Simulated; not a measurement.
The system is Si.

```
CELL_PARAMETERS angstrom
-3.32544 3.32544 1.92239
3.32544 -3.32544 1.92239
3.32544 3.32544 -1.92239
ATOMIC_POSITIONS crystal
Si 0.82120 0.17880 0.00000
Si 0.17880 0.82120 0.00000
Si 0.82120 0.82120 0.64240
Si 0.17880 0.17880 0.35760
```

This isn't the form of Si at room conditions, which is diamond.

Base run:

```yaml
Program: an electronic-structure code
Functional: r2SCAN
Potentials_or_basis: all-electron LAPW, scalar-relativistic
Cutoff: 199 eV (chosen from the basis error)
Basis_error_allowed: 0.002 eV/atom
k_mesh: 8 × 8 × 8
Occupations: fermi-dirac, width 0.05 eV
Spin: no spin polarisation
```

Its results: band gap on the k mesh 0.44 eV, indirect (least direct gap 0.58 eV); pressure 0.1 GPa.

Task: The run is repeated on the same cell with these changes: functional from r2SCAN to PBEsol. What comes out?

Result: Band gap on the k mesh 0.16 eV, indirect (least direct gap 0.29 eV); pressure -0.4 GPa.

r2SCAN gives the wider gap, since meta-GGAs in the generalised Kohn-Sham scheme recover part of the derivative discontinuity.

Wall time of the runs with 4 atoms in the input: PBEsol band structure, 13 s; r2SCAN band structure, 14 s. They ran on 2 threads of Arm Neoverse V2. Each time covers all that its run computed. The hosts were shared with other jobs. The program was a development build.
